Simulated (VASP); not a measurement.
# Plane-wave cutoff (eV) for one kind of calculation, how far the need varies

VASP 6.6.1, energy difference of two geometries. Wanted: energy difference within 2.5 meV/atom.

How a row was found: one setting at a time is tightened, the rest of the input stays as it is, and the loosest value from which all tighter runs agree with the tightest within half of the tolerance is taken.

| Material | Functional | Plane-wave cutoff (eV) |
|---|---|---|
| Ir (Fm-3m) | PBE | 210 |
| Ta (Fm-3m) | PBE | 220 |
| PbTe (Fm-3m) | revPBE | 240 |
| Al (Im-3m) | r2SCAN | 240 |
| Cr (Im-3m) | r2SCAN | 340 |
| ZrO₂ (P4_2/nmc) | RPBE | 400 |
| CaO (Fm-3m) | LDA | 400 |
| Ti (Im-3m) | PBEsol | 410 |

## The tuned input of one series: Al (Im-3m), energy difference of two geometries

R2SCAN, energy difference of two geometries; PAW potentials Al (PBE set).

INCAR:
```
SYSTEM = Al
ALGO = Normal
EDIFF = 0.001
ENCUT = 240
GGA_COMPAT = .False.
ISIF = 2
ISMEAR = 1
LASPH = .True.
LCHARG = .False.
LMIXTAU = .True.
LREAL = .False.
LWAVE = .False.
METAGGA = R2SCAN
NELM = 120
PREC = Accurate
SIGMA = 0.4
```

KPOINTS:
```
Automatic mesh
0
Gamma
  13 13 13
  0 0 0
```

POSCAR.step1:
```
Al
1.0
   -1.5912186900      1.5912186900      1.5912186900
    1.5912186900     -1.5912186900      1.5912186900
    1.5912186900      1.5912186900     -1.5912186900
Al
1
Direct
    0.0000000000      0.0000000000      0.0000000000
```

POSCAR.step2:
```
Al
1.0
   -1.6224269796      1.6224269796      1.6224269796
    1.6224269796     -1.6224269796      1.6224269796
    1.6224269796      1.6224269796     -1.6224269796
Al
1
Direct
    0.0000000000      0.0000000000      0.0000000000
```

Commands (each step's output is kept before the next begins):
```
cat potpaw_PBE.64/Al/POTCAR > POTCAR
cp POSCAR.step1 POSCAR
mpirun -np 1 vasp_std > vasp.out
cp POSCAR.step2 POSCAR
mpirun -np 1 vasp_std > vasp.out
```

Wall time of the runs: PBE relaxation (2 runs), 7.8 to 9.4 min each on one MPI rank; PBEsol relaxation, 12 min on one MPI rank; LDA relaxation (2 atoms), 17 min on one MPI rank; revPBE relaxation (2 atoms), 19 min on one MPI rank; r2SCAN relaxation (2 runs), 17 to 24 min each on 1 to 8 MPI ranks; RPBE relaxation (6 atoms), 26 min on 2 MPI ranks. They ran on various AMD EPYC and Intel Xeon processors. This isn't a like-for-like benchmark. The hosts were shared with other jobs, which can slow a run.
